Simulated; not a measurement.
Input of a run:

The input input.yaml:

```yaml
crystal:
  lattice:
    - [10.79, 0.0, 0.0]
    - [0.0, 3.82, 0.0]
    - [0.0, 0.0, 4.38]
  atoms:
    - { symbol: Se, position: [0.148, 0.25, 0.503] }
    - { symbol: Se, position: [0.648, 0.25, 0.997] }
    - { symbol: Se, position: [0.352, 0.75, 0.003] }
    - { symbol: Se, position: [0.852, 0.75, 0.497] }
    - { symbol: Ge, position: [0.879, 0.25, 0.106] }
    - { symbol: Ge, position: [0.379, 0.25, 0.394] }
    - { symbol: Ge, position: [0.621, 0.75, 0.606] }
    - { symbol: Ge, position: [0.121, 0.75, 0.894] }
hamiltonian:
  xc: rpbe
  pseudopotentials: { kind: paw }
kpoints:
  mp_grid: { grid: [3, 7, 6] }
  band_path:
    path:
      - [[0.0, 0.0, 0.0], [0.0, 0.5, 0.0], [0.0, 0.5, 0.5], [0.0, 0.0, 0.5], [0.0, 0.0, 0.0], [0.5, 0.0, 0.0], [0.5, 0.5, 0.0], [0.5, 0.5, 0.5], [0.5, 0.0, 0.5], [0.5, 0.0, 0.0]]
      - [[0.0, 0.0, 0.5], [0.5, 0.0, 0.5]]
      - [[0.5, 0.5, 0.0], [0.0, 0.5, 0.0]]
      - [[0.0, 0.5, 0.5], [0.5, 0.5, 0.5]]
    npoints: 10
scf:
  occupations: { method: fermi_dirac, width: 0.05 }
  n_extra_bands: 20
output:
  forces: true
  stress: true
  eigenvalues: true
  fatbands: false
  write_density: true
  write_potential: true
  elf: true
  volumetric_format: npy
```

Potentials or basis: built-in PAW.

Command:

```sh
$ dft run input.yaml --threads 4 --pin off --max-ram 11264MiB --backend cpu --events-out ev --progress --plain --runs-dir out
```

(1) Estimate the band gap on the k mesh.

(2) Estimate the band gap along the path.

Results:

(1) 0.67 eV, indirect (least direct gap 0.77 eV).

(2) 0.69 eV, indirect (least direct gap 0.77 eV).

The RPBE band structure behind this (8 atoms in its input) took 24 s (wall time) on 4 threads of Intel Xeon at 2.7 GHz, with a peak memory of 1.3 GiB. The host was shared, so the time is rough. The program was a development build.
